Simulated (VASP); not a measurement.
Here is a VASP 6.6.1 calculation.

INCAR

```
  ALGO = Normal
  EDIFF = 1E-6
  EDIFFG = -0.01
  ENCUT = 600
  GGA = RP
  IBRION = 2
  ISIF = 3
  ISMEAR = -1
  IVDW = 11
  LASPH = T
  LCHARG = F
  LREAL = F
  LWAVE = F
  NELM = 80
  NSW = 40
  PREC = Accurate
  SIGMA = 0.05
```

File KPOINTS:

```
k-points
0
Gamma
  5 5 5
```

POSCAR

```
Sr3SnO
1.0
    5.1200000000      0.0000000000      0.0000000000
    0.0000000000      5.1200000000      0.0000000000
    0.0000000000      0.0000000000      5.1200000000
Sn Sr O
1 3 1
Direct
    0.0000000000      0.0000000000      0.0000000000
    0.5000000000      0.5000000000      0.0000000000
    0.5000000000      0.0000000000      0.5000000000
    0.0000000000      0.5000000000      0.5000000000
    0.5000000000      0.5000000000      0.5000000000
```

Potentials or basis: VASP PAW PBE potentials, release 64 (Sn_d, Sr_sv, O).

Launch:

```sh
$ cat potpaw_PBE.64/Sn_d/POTCAR potpaw_PBE.64/Sr_sv/POTCAR potpaw_PBE.64/O/POTCAR > POTCAR
$ mpirun -np 1 vasp_std > vasp.out
```

(1) Estimate the relaxed volume.

(2) What does it give for the band gap on the k mesh?

(3) Estimate the dispersion energy per atom.

## Answers

(1) 28.15 Å³/atom.

(2) none (metal or under the smearing width).

(3) -0.253 eV.

Caveat: the PAW data sets were made with another functional, which shifts forces and pressure a little; pairwise dispersion overbinds metals, which lowers pressure and volume.

The RPBE+D3 cell relaxation behind this (5 atoms in its input) took 87 s of wall time on one MPI rank of Intel Xeon Platinum 8488C (Sapphire Rapids). The host was shared with other jobs.
